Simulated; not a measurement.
**Ni as a strained film**

These are results of an electronic-structure code, DFT PBE, scalar-relativistic, plane waves, PAW, not measurements. Run with 420 eV cutoff, 20×20×14 k-mesh, Gaussian smearing of 0.10 eV, collinear spin.

Starting point, cell and atoms relaxed:

```xyz
2
Lattice="1.7593 1.7593 0.0000 -1.7593 1.7593 0.0000 0.0000 0.0000 3.5185" Properties=species:S:1:pos:R:3 pbc="T T T"
Ni    0.0000    0.0000    0.0000
Ni    0.0000    1.7593    1.7593
```

The a-b plane is strained alike in both directions, as on a substrate, while c and the atoms relax within the symmetry that the strain leaves. Stress is positive in compression; energies are free energies at the smearing used, per atom. In a metal the modulus and the response of c depend on the k mesh and the smearing, and in simple metals such as Al they can be off by tens of per cent.

| strain (%) | c (Å) | σ in plane (GPa) | ΔE (meV/atom) |
| --- | --- | --- | --- |
| -3.0 | 3.6341 | 9.76 | 18.81 |
| -2.0 | 3.5959 | 6.12 | 8.05 |
| -1.0 | 3.5572 | 2.89 | 1.96 |
| +0.0 | 3.5185 | 0.03 | 0.00 |
| +1.0 | 3.4785 | -2.44 | 1.67 |
| +2.0 | 3.4370 | -4.51 | 6.44 |

Q: Get the biaxial modulus twice, from the stresses and from the energies of the innermost pair.

A: From stress: M = −Δσ/Δε = (2.89 − (-2.44)) / 0.020 = 267 GPa. Two in-plane directions each store σε/2, so the energy density is Mε²: M = (mean ΔE)/(V ε²) = 1.82 meV / (10.890 Å³ × 0.010²) × 0.16022 GPa Å³/meV = 267 GPa. The two agree.

Q: How well does Mε², with M from the stresses, predict the outermost points?

A: 16.3 meV predicted against 18.8 computed at -3.0 %; 7.3 meV predicted against 6.4 computed at +2.0 %. Compression costs more than stretching, the usual sign of bonds that stiffen as they shorten.

Q: How does c respond, and up to what thickness can a film with 1 % or 2 % misfit stay coherent on a thick substrate?

A: c answers with ε_c = −1.12 ε. In an isotropic solid that ratio is 2ν/(1 − ν), so ν = r/(2 + r) = 0.36. A film of thickness h stores Mε²h per area, 26.7 mJ/m² per nm at 1 %. The Matthews–Blakeslee balance for pure edge misfit dislocations, h = b/(8πf(1 + ν)) × (ln(h/b) + 1), with b taken as the in-plane vector a = 2.49 Å, solved by iteration, gives 2.4 nm at f = 1 % and 0.8 nm at 2 %. This is an isotropic estimate in which the moduli cancel; the real Burgers vector, glide system, anisotropy and slow kinetics can shift it by a factor of a few, mostly upward.

Wall time of the runs with 2 atoms in the input, where recorded: PBE single point, 33 s on one thread of Intel Xeon Platinum 8375C (Ice Lake); PBE cell relaxation (5 runs), 2.5 to 3.7 min each on one thread of Intel Xeon Platinum 8259CL (Skylake/Cascade Lake). Launch command: `dft run input.yaml --threads 1 --pin off --max-ram 2560MiB --backend cpu --events-out ev --progress --plain --runs-dir out`. Each time covers all that its run computed. The hosts were shared, and the program was a development build.
